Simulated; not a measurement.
Crystal: VS2.

```xyz
3
Lattice="3.2697 0.0000 0.0000 -1.6348 2.8316 0.0000 0.0000 0.0000 5.9331" Properties=species:S:1:pos:R:3 pbc="T T T"
V     0.0000    0.0000    0.0000
S     0.0000    1.8877    1.4202
S     1.6348    0.9439    4.5128
```

The cell is a database's computed one.

Base run:

| Quantity | Value |
| --- | --- |
| Program | unnamed code |
| Functional | revPBE |
| Potentials or basis | built-in PAW |
| Cutoff | 420 eV (not typed: the program's choice for these potentials) |
| k mesh | 9 × 9 × 5 |
| Occupations | fermi-dirac, width 0.05 eV |
| Spin | collinear spin, ferromagnetic start |
| Starting moments | [2.0, 0.0, 0.0] μB |

Its results: band gap on the k mesh none (metal or under the smearing width); pressure 1.5 GPa; net moment 0.74 μB per cell; site moments V +0.70; S -0.04 μB; largest force 0.222 eV/Å.

**Question.** The run is repeated on the same cell with these changes: functional from revPBE to PBE; occupations from fermi-dirac, width 0.05 eV to gaussian, width 0.03 eV. What comes out?

**Answer.** Band gap on the k mesh none (metal or under the smearing width); pressure -0.6 GPa; net moment 0.75 μB per cell; site moments V +0.69; S -0.04 μB; largest force 0.163 eV/Å.

Caveats: this functional lacks dispersion, which binds the layers, so the pressure and a relaxed spacing across them are unreliable; the PAW data sets come from PBE, with cores solved anew for the run's functional, which leaves a small shift of forces and pressure (some runs).

Wall times with 3 atoms in the input: PBE single point, 2 s on 2 threads of Intel Xeon 6975P-C (Granite Rapids); revPBE band structure, 4.8 s on 2 threads of AMD EPYC 9R14 (Zen 4). Launch command: `dft run input.yaml --threads 2 --pin off --max-ram 5632MiB --backend cpu --events-out ev --progress --plain --runs-dir out`. The times give a sense of scale, and aren't a controlled comparison. The hosts were shared with other jobs. The program was a development build.
